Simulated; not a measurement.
## ZrB2: the effect of functional

ZrB2:

```
Zr B
1.0
     3.17000    0.00000    0.00000
    -1.58500    2.74530    0.00000
     0.00000    0.00000    3.53300
Zr B
1 2
Direct
  0.00000 0.00000 0.00000
  0.66667 0.33333 0.50000
  0.33333 0.66667 0.50000
```

Alike in all runs:

- Program: an electronic-structure code
- Task: band structure
- Potentials or basis: all-electron LAPW, scalar-relativistic
- Basis error allowed: 0.002 eV/atom
- k mesh: 10 × 10 × 8
- Occupations: fermi-dirac, width 0.05 eV
- Spin: no spin polarisation

```csv
functional,cutoff,pressure (GPa)
PBEsol,255 eV (chosen from the basis error),?
LDA,258 eV (chosen from the basis error),-8.8
r2SCAN,255 eV (chosen from the basis error),0.8
```

Question: What does the run with functional PBEsol give?

Answer: Pressure -4.1 GPa.

Time and hardware: 3 timed runs behind this (inputs of 3 atoms) took 5.8 to 7.2 s of wall time each, on 2 threads of Arm Neoverse V2. The hosts were shared, and the program was a development build.
